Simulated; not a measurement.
**Tc: a single-point run**

The task is a single-point run on Tc. The structure is shown as the input types it.

Method: DFT, PBE, all-electron LAPW, scalar-relativistic.

**1. The structure to begin with**

The structure is hexagonal, space group P6_3/mmc (No. 194). Conventional cell: a = 5.212 Å, b = 5.212 Å, c = 8.366 Å, α = 90.00°, β = 90.00°, γ = 120.00°.

Structure file:

```
Tc
1.0
     5.21214    0.00000    0.00000
    -2.60607    4.51385    0.00000
     0.00000    0.00000    8.36606
Tc
2
Direct
  0.33333 0.66667 0.25000
  0.66667 0.33333 0.75000
```

**2. Running it**

The input, input.yaml:

```yaml
crystal:
  lattice:
    - [5.21214123, 0.0, 0.0]
    - [-2.60607062, 4.51384671, 0.0]
    - [0.0, 0.0, 8.36605683]
  atoms:
    - { symbol: Tc, position: [0.3333333333, 0.6666666667, 0.25] }
    - { symbol: Tc, position: [0.6666666667, 0.3333333333, 0.75] }
kpoints:
  mp_grid: { grid: [17, 17, 9] }
scf:
  occupations: { method: fermi_dirac, width: 0.08 }
  max_iter: 75
hamiltonian:
  xc: pbe
  pseudopotentials: { kind: all_electron, lapw: { basis_error: 0.001 } }
output:
  forces: true
  stress: true
  eigenvalues: true
```

The run is started by

```console
dft run input.yaml --threads 1 --pin off --max-ram 2048MiB --backend cpu --events-out ev --progress --plain --runs-dir out
```

Q: Will this input give a usable result? If not, why, and what should change?

This run ends as converged. That alone doesn't make the input a sound one.

All or some distances are much too long for bonding. The shortest distance in the input is 5.15 Å, between atoms 1 (Tc) and 2 (Tc).

What to do: restore the intended geometry.

Timing: of two timed runs behind this (inputs of 2 atoms), the shorter took 27 s of wall time and the longer 36 s, on one thread of Arm Neoverse V2. The hosts were shared, so the times are rough. The program was a development build.
